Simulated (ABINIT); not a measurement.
HgS:

```
Hg S
1.0
     0.00000    2.79076    2.79076
     2.79076    0.00000    2.79076
     2.79076    2.79076    0.00000
Hg S
1 1
Direct
  0.00000 0.00000 0.00000
  0.50000 0.50000 0.50000
```

Measurements of this composition are mostly on another form, of space group No. 152.

Base run:

```yaml
Program: ABINIT 10.8.3 (patched build)
Functional: r2SCAN
Potentials_or_basis: JTH PAW LDA v2.0
Cutoff: 653 eV
k_mesh: 8 × 8 × 8
Occupations: fermi-dirac, width 0.05 eV
Spin: no spin polarisation
```

Its results: band gap on the k mesh none (metal or under the smearing width); pressure -2.5 GPa.

**Question.** After a change of settings the same cell gave: band gap on the k mesh none (metal or under the smearing width); pressure -2.0 GPa. Which change was it?
A. functional from r2SCAN to PBEsol; potentials or basis from JTH PAW LDA v2.0 to PseudoDojo NC SR PBEsol v0.4.1 standard; cutoff from 653 eV to 898 eV; valence electrons from 18 to 26
B. functional from r2SCAN to LDA; cutoff from 653 eV to 544 eV; fine-grid cutoff from 1251.72 eV to 1088.46 eV
C. potentials or basis from JTH PAW LDA v2.0 to JTH PAW PBE v2.0; k mesh from 8 × 8 × 8 to 5 × 5 × 5

**Answer.** C.

Caveats: some runs use coarse meshes; the PAW data sets were made with another functional, which shifts forces and pressure a little; spin-orbit coupling is left out, which moves the levels of the heavy elements (some runs).

Wall times with 2 atoms in the input: r2SCAN single point, 62 s; LDA band structure, 80 s; PBEsol band structure, 2.2 min; r2SCAN band structure, 7.9 min. They ran on one thread of Arm Neoverse V1. Launch command: `abinit run.abi > log 2>&1`. This isn't a like-for-like benchmark. The hosts were shared with other jobs.
